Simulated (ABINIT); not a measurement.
The system is B2Ru.

```
Ru B
1.0
     2.86500    0.00000    0.00000
     0.00000    4.64500    0.00000
     0.00000    0.00000    4.04500
Ru B
2 4
Direct
  0.50000 0.50000 0.15080
  0.00000 0.00000 0.84920
  0.50000 0.69100 0.63900
  0.50000 0.30900 0.63900
  0.00000 0.19100 0.36100
  0.00000 0.80900 0.36100
```

```yaml
Program: ABINIT 10.8.3 (patched build)
Task: relaxation of cell and atoms
Functional: LDA
Potentials_or_basis: JTH PAW LDA v2.0
Cutoff: 408 eV
k_mesh: 9 × 6 × 7
Occupations: fermi-dirac, width 0.05 eV
Spin: no spin polarisation
```

At the start: pressure -10.2 GPa; volume 8.97 Å³/atom.

Where does the relaxation end?

Over 12 steps the energy falls by 13.3 meV/atom and the volume is 8.68 Å³/atom (-3.2 %); space group Pmmn (No. 59, to 0.05 Å).

The path:
```tsv
step	energy change (eV)	largest force (eV/Å)	pressure (GPa)	volume (Å³)
1	0.0000	0.4642	-10.24	53.83
2	-0.0673	0.3517	-0.28	52.16
3	-0.0737	0.2309	0.51	52.01
4	-0.0773	0.0888	0.34	52.02
5	-0.0784	0.0454	0.12	52.05
6	-0.0796	0.0382	-0.14	52.11
7	-0.0798	0.0271	-0.11	52.11
8	-0.0799	0.0142	-0.03	52.10
9	-0.0799	0.0061	0.00	52.09
10	-0.0799	0.0047	0.01	52.08
11	-0.0799	0.0029	0.01	52.08
12	-0.0799	0.0013	0.00	52.08
```

Final structure:
```yaml
crystal:
  lattice:
    - [2.83094, 0.00000, 0.00000]
    - [0.00000, 4.59552, 0.00000]
    - [0.00000, 0.00000, 4.00345]
  atoms:
    - { symbol: Ru, position: [0.50000, 0.50000, 0.15107] }
    - { symbol: Ru, position: [0.00000, 0.00000, 0.84893] }
    - { symbol: B, position: [0.50000, 0.69564, 0.63697] }
    - { symbol: B, position: [0.50000, 0.30436, 0.63697] }
    - { symbol: B, position: [0.00000, 0.19564, 0.36303] }
    - { symbol: B, position: [0.00000, 0.80436, 0.36303] }
```

Caveat: the atomic spheres overlap.

The LDA cell relaxation behind this (6 atoms in its input) took 15 min of wall time on one thread of Arm Neoverse V2. The command was `abinit run.abi > log 2>&1`. The host was shared with other jobs, which can slow a run.
